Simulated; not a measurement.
## Structure search for RbZn4As3

Method: DFT PBE, scalar-relativistic, plane waves, PAW. All cells share a 420 eV cutoff and Γ-centred k meshes spaced at most about 0.3 Å⁻¹ (about 0.25 or finer for metals, 2π included). No spin polarisation.

Formation energies are uncorrected and refer to the elements' standard structures at the same level.

These are static total energies at zero pressure. Only the structures computed here compete, so a lower one can exist. The reference form of As is held partly by dispersion forces, which this level lacks.

Invented guesses and database cells were relaxed alike, and ends that match in structure were merged. ΔE counts from the first row. Coordination counts As atoms around Rb and Zn (those within 1.25 times the shortest such distance or 1.15 times the sum of covalent radii; a plus sign parts nearer from farther groups; the shortest distance is added where it is long for a bond; a slash parts the counts of unlike sites). The ends were matched against large subsets of the Crystallography Open Database and the Materials Project, so a missing match doesn't prove that a structure is unreported.

| # | reached from | type and space group | atoms | Å³/atom | coordination | ΔE (meV/atom) | gap on mesh (eV) | in databases |
| --- | --- | --- | --- | --- | --- | --- | --- | --- |
| 1 | a measured cell (COD) | P4/mmm (No. 123) | 8 | 23.3 | Rb 8, Zn 4 | 0 | 0.00 | COD |
| 2 | KCd4P3 type (R-3m) | R-3m (No. 166) | 8 | 23.4 | Rb 6, Zn 3+1/4 | 17 | 0.00 | - |
| 3 | Tl3VS4 type (I-43m), changed on relaxing | Im-3m (No. 229) | 8 | 20.6 | Rb 6, Zn 6 from 3.0 Å | 668 | 0.00 | - |

The lowest: Space group P4/mmm (No. 123), tetragonal, a = 4.202 Å, c = 10.541 Å. Rb has 8 As at 3.71 Å, 8 Zn at 4.18 Å and 4 Rb at 4.20 Å; around Zn lie 2 As at 2.52 Å, 2 As at 2.67 Å, 4 Zn at 2.97 Å, 1 Zn at 3.31 Å and 2 Rb at 4.18 Å; As on a site of symmetry 4mm is surrounded by 4 Zn at 2.52 Å and 4 Rb at 3.71 Å; As on a site of symmetry 4/mmm is surrounded by 8 Zn at 2.67 Å. Its energy over the elements is −0.30 eV/atom. It is a structure that the Crystallography Open Database (COD) lists.

```
Rb Zn As
1.0
     4.20240    0.00000    0.00000
     0.00000    4.20240    0.00000
     0.00000    0.00000   10.54067
Rb Zn As
1 4 3
Cartesian
  0.0000 0.0000 5.2703
  0.0000 2.1012 1.6541
  2.1012 0.0000 1.6541
  0.0000 2.1012 8.8865
  2.1012 0.0000 8.8865
  2.1012 2.1012 3.0479
  2.1012 2.1012 7.4927
  0.0000 0.0000 0.0000
```

The second: Space group R-3m (No. 166), trigonal, a = 4.224 Å, c = 36.307 Å. Rb has 6 As at 3.51 Å and 6 Zn at 3.91 Å; Zn on its first site has 3 As at 2.50 Å, 1 As at 2.99 Å, 3 Zn at 3.11 Å and 3 Rb at 3.91 Å; Zn on its second site is surrounded by 1 As at 2.46 Å, 3 As at 2.66 Å and 6 Zn at 3.11–3.24 Å; around As on a site of symmetry 3m lie 4 Zn at 2.46–2.50 Å and 3 Rb at 3.51 Å; 1 more site not described. Counting As atoms around Rb and Zn, the first has Rb 8, Zn 4 and the second has Rb 6, Zn 3+1/4. Cells relaxed within their symmetry can be saddle points. Some structure types and database cells were kept out of the candidates from the start, so a known form may be missing.
